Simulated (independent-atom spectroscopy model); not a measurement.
**Bi₂Pb₂Se₅: microprobe k-ratios**

Material: Bi₂Pb₂Se₅, density 7.607 g/cm³ (from a DFT-relaxed cell). k-ratios are calculated against notional pure-element standards by Monte Carlo with 8000 tracks; absorption is included, secondary fluorescence is not, and H to Be give no line.

Beam 15 keV at normal incidence, take-off angle 40°.

```
 line  mass share (%)  k-ratio  k / mass fraction  escaping fraction  mean depth (nm)
Bi Mα            34.1    0.299               0.88               0.73              230
Pb Mα            33.8    0.290               0.86               0.72              240
Se Lα            32.2    0.267               0.83               0.56              250
```

Run: 0.44 s of CPU time on 1 thread of Intel(R) Xeon(R) Processor @ 2.60GHz (shared host), peak memory 0.87 GiB. The time includes the standards where they had not yet been cached.
